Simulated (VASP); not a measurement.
# Assorted systems: electron localisation function

r2SCAN, electron localisation function, VASP 6.6.1. Cutoff, mesh and other numerical settings are chosen for each system.

| System | Space group | k mesh | Largest ELF farther than 0.7 Å from a nucleus |
|---|---|---|---|
| AlN | P6_3mc | 14 × 14 × 8 | 0.883 |
| ZnO | P6_3mc | 14 × 14 × 8 | 0.809 |
| SnO | P4/nmm | 10 × 10 × 8 | 0.819 |
| Mg | P6_3/mmc | 14 × 14 × 8 | 0.711 |
| Si | Fd-3m | 12 × 12 × 12 | ? |
| AlP | F-43m | 12 × 12 × 12 | 0.945 |
| PbS | Fm-3m | 11 × 11 × 11 | 0.864 |
| AlFe | Pm-3m | 13 × 13 × 13 | 0.510 |

What does the same calculation give for Si?

## Answer

Largest ELF farther than 0.7 Å from a nucleus: 0.957.

Limits: noted for AlFe: with spin, the values are those of spin up; midway between neighbours spin down has 0.407, 0.546, 0.598.

## Input for AlP (F-43m)

INCAR:
```
PREC = Accurate
ENCUT = 750
EDIFF = 1E-7
ISMEAR = 0
SIGMA = 0.02
LASPH = True
LREAL = False
ALGO = Normal
NELM = 120
LWAVE = False
LCHARG = False
NBANDS = 11
METAGGA = R2SCAN
LMIXTAU = True
LELF = True
NPAR = 1
```

KPOINTS:
```
Automatic mesh
0
Gamma
  12 12 12
  0 0 0
```

POSCAR:
```
AlP
1.0
    0.0000000000      2.7255000000      2.7255000000
    2.7255000000      0.0000000000      2.7255000000
    2.7255000000      2.7255000000      0.0000000000
P Al
1 1
Direct
    0.7500000000      0.7500000000      0.7500000000
    0.0000000000      0.0000000000      0.0000000000
```

Commands:
```
cat potpaw_PBE.64/P/POTCAR potpaw_PBE.64/Al/POTCAR > POTCAR
mpirun -np 2 vasp_std > vasp.out
```

Cost: 8 timed runs behind this (inputs of 2 to 4 atoms) needed 48 s to 2.7 min of wall time each (median 1.9 min), on 2 to 4 MPI ranks of various AMD EPYC and Intel Xeon processors. The hosts were shared with other jobs.
